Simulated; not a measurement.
**TaRu: the effect of functional**

Crystal: TaRu.

```
CELL_PARAMETERS angstrom
1.62035 -2.29381 0.00000
1.62035 2.29381 0.00000
0.00000 0.00000 4.07745
ATOMIC_POSITIONS crystal
Ta 0.50000 0.50000 0.50000
Ru 0.00000 0.00000 0.00000
```

The cell comes from a database or a generator and needn't be the stable form of this composition.

The cell isn't the ideal one: volume scaled by 0.94.

Alike in all runs:

- Program: an electronic-structure code
- Task: single point
- Potentials or basis: built-in PAW
- k mesh: 10 × 10 × 7
- Occupations: fermi-dirac, width 0.05 eV
- Spin: no spin polarisation

| functional | cutoff | pressure (GPa) |
| --- | --- | --- |
| LDA | 420 eV (not typed: the program's choice for these potentials) | ? |
| PBEsol | 420 eV (not typed: the program's choice for these potentials) | 7.2 |
| r2SCAN | 500 eV (not typed: the program's choice for these potentials) | 11.5 |

Q: What does the run with functional LDA give?

A: Pressure 1.4 GPa.

Caveats: the PAW data sets come from PBE, with cores solved anew for the run's functional, which leaves a small shift of forces and pressure.

Wall times with 2 atoms in the input: LDA single point, 7.3 s; PBEsol single point, 14 s; r2SCAN single point, 18 s. They ran on 2 threads of Intel Xeon at 2.5 GHz (Skylake/Cascade Lake). Each time covers all that its run computed. The hosts were shared, so the times are rough. The program was a development build.
